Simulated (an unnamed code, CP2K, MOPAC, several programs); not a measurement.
Energy against volume for GeSe2 (I-42d) from a database of computed structures, at fixed shape and fractional coordinates, computed by several methods (PBE and r2SCAN, where shown, with plane waves in the unnamed code); the cell shown is that of r2SCAN. With free coordinates or axes held, a curve is too stiff, and on another method's shape its minimum isn't the method's own volume. It is tetragonal, I-42d (No. 122); a = 5.958 Å, c = 9.540 Å in the conventional setting, 28.22 Å³ an atom. Ge is surrounded by 4 Se at 2.37 Å; Se is surrounded by 2 Ge at 2.37 Å. No spin polarisation and no zero-point or thermal motion. Energies count from each curve's lowest point; fits are third-order Birch-Murnaghan.

```yaml
crystal:
  lattice:
    - [-2.97905, 2.97905, 4.77012]
    - [2.97905, -2.97905, 4.77012]
    - [2.97905, 2.97905, -4.77012]
  atoms:
    - { symbol: Ge, position: [0.75000, 0.25000, 0.50000] }
    - { symbol: Ge, position: [0.00000, 0.00000, 0.00000] }
    - { symbol: Se, position: [0.63864, 0.62500, 0.51364] }
    - { symbol: Se, position: [0.37500, 0.88864, 0.01364] }
    - { symbol: Se, position: [0.87500, 0.36136, 0.98636] }
    - { symbol: Se, position: [0.11136, 0.12500, 0.48636] }
```

Q: PBE, on the shape of its own relaxed cell, gives

| V (Å³/atom) | E (meV/atom) |
| --- | --- |
| 27.750 | 18.01 |
| 28.636 | 4.26 |
| 29.522 | 0.00 |
| 30.407 | 3.77 |
| 31.293 | 14.33 |

What equilibrium volume and bulk modulus follow?

A: V₀ = 29.52 Å³ an atom and B₀ = 48 GPa.

PBE/SZV (CP2K), on the shape of the cell shown:
```tsv
V (Å³/atom)	E (meV/atom)
24.836	356.10
26.529	185.52
28.222	79.47
29.916	21.65
31.609	0.00
```
The lowest point is an end point, so the minimum isn't bracketed.

light PBE (260 eV, its own mesh), on the shape of the cell shown:
```
V (Å³/atom)  E (meV/atom)
     25.965        110.58
     27.093         25.39
     28.222         14.73
     29.351         13.65
     30.480          0.00
     31.609         17.79
```
The points scatter about a smooth fit, as a low cutoff and a light mesh can make them, so no fit is quoted.

PM7 (MOPAC), on the shape of the cell shown, as a cluster of 48 atoms at the zone centre:

| V (Å³/atom) | E (meV/atom) |
| --- | --- |
| 24.836 | 0.00 |
| 26.529 | 22.34 |
| 28.222 | 79.60 |
| 29.916 | 162.10 |
| 31.609 | 262.48 |

The lowest point is an end point, so the minimum isn't bracketed.

Q: r2SCAN, on the shape of its own relaxed cell, gives
```
V (Å³/atom)  E (meV/atom)
     26.529         20.05
     27.376          4.72
     28.222          0.00
     29.069          4.25
     29.916         16.10
```
What equilibrium volume and bulk modulus follow?

A: V₀ = 28.22 Å³ an atom and B₀ = 56 GPa.

Wall times, where recorded: PBE single point in the unnamed code (11 runs, 6 atoms), 0.87 to 12 s each on 2 threads; r2SCAN single point in the unnamed code (5 runs, 6 atoms), 23 to 24 s each on 2 threads. They ran on Arm Neoverse V1. The hosts were shared with other jobs. The unnamed code was a development build.
